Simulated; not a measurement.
A 6-atom cell of TiNCl started from a crystallographic database, relaxed with r2SCAN+rVV10. The symmetry is Pmmn (No. 59, orthorhombic); a = 3.254 Å, b = 3.922 Å, c = 7.800 Å in the conventional setting, 16.59 Å³ an atom. Around Ti lie 4 N at 1.99–2.00 Å and 2 Cl at 2.45 Å and 4 Ti at 2.98 Å; around N lie 4 Ti at 1.99–2.00 Å; around Cl lie 2 Ti at 2.45 Å.

```
Ti N Cl
1.0
     3.25406    0.00000    0.00000
     0.00000    3.92188    0.00000
     0.00000    0.00000    7.80047
Ti N Cl
2 2 2
Direct
  0.00000 0.50000 0.09910
  0.50000 0.00000 0.90090
  0.50000 0.50000 0.95212
  0.00000 0.00000 0.04788
  0.50000 0.50000 0.33354
  0.00000 0.00000 0.66646
```

5 runs of the program on this cell differ in the functional (and in the settings that go with it). Levels are in eV from each run's valence top; v1 is the last filled band, c1 the first empty one.

Run A, mean stress -0.5 GPa (compression positive):
```
point     v2     v1    c1    c2
    Γ  -0.98   0.00  2.31  3.61
    X  -1.45  -1.45  3.86  3.86
    S  -2.58  -2.58  3.88  3.88
    Y  -1.94  -1.94  3.34  3.34
    Z  -1.13   0.00  2.31  3.61
    U  -1.47  -1.47  3.81  3.81
```

Run B, mean stress -0.4 GPa (compression positive):
```
point     v2     v1    c1    c2
    Γ  -0.96   0.00  1.62  2.90
    X  -1.42  -1.42  3.15  3.15
    S  -2.53  -2.53  3.16  3.16
    Y  -1.90  -1.90  2.62  2.62
    Z  -1.11   0.00  1.62  2.89
    U  -1.44  -1.44  3.09  3.09
```

Run C, mean stress +2.9 GPa (compression positive):
```
point     v2     v1    c1    c2
    Γ  -0.85   0.00  0.61  1.77
    X  -1.26  -1.26  2.01  2.01
    S  -2.21  -2.21  1.97  1.97
    Y  -1.68  -1.68  1.50  1.50
    Z  -0.99   0.00  0.61  1.77
    U  -1.29  -1.29  1.96  1.96
```

Run D, mean stress -4.8 GPa (compression positive):
```
point     v2     v1    c1    c2
    Γ  -0.80   0.00  0.52  1.72
    X  -1.26  -1.26  1.96  1.96
    S  -2.19  -2.19  1.92  1.92
    Y  -1.63  -1.63  1.44  1.44
    Z  -0.95   0.00  0.52  1.72
    U  -1.29  -1.29  1.90  1.90
```

Run E, mean stress +1.0 GPa (compression positive):
```
point     v2     v1    c1    c2
    Γ  -0.91   0.00  0.88  2.02
    X  -1.31  -1.31  2.25  2.25
    S  -2.32  -2.32  2.23  2.23
    Y  -1.77  -1.77  1.75  1.75
    Z  -1.06   0.00  0.88  2.01
    U  -1.34  -1.34  2.21  2.21
```

Q: Match the runs to LDA, PBE, r2SCAN, HSE06, PBE0.

A: A is PBE0, B is HSE06, C is PBE, D is LDA, E is r2SCAN. In order of the gap: LDA 0.52, PBE 0.61, r2SCAN 0.88, HSE06 1.62, PBE0 2.31 eV.

Spin-unpolarised throughout; all numbers are computed.

The stress of a hybrid is loosely converged in these runs.

The meshes of the hybrids are coarse, so their gaps aren't converged to the digits shown.

Time and hardware: 7 timed runs behind this (inputs of 6 atoms) took 6.9 s to 2 min of wall time each (median 28 s), on 2 threads of AMD EPYC 7R13 (Zen 3), plus one NVIDIA H100 GPU for 2 of the runs. Of these: LDA single point, 6.9 s on 2 threads; PBE band structure, 10 s on 2 threads; r2SCAN single point, 15 s on 2 threads; r2SCAN+rVV10 relaxation, 93 s on 2 threads; HSE06 single point, 1.8 min on one NVIDIA H100 GPU, with 2 threads; PBE0 single point, 2 min on one NVIDIA H100 GPU, with 2 threads. This isn't a like-for-like benchmark. The hosts were shared, so the times are rough. The program was a development build.
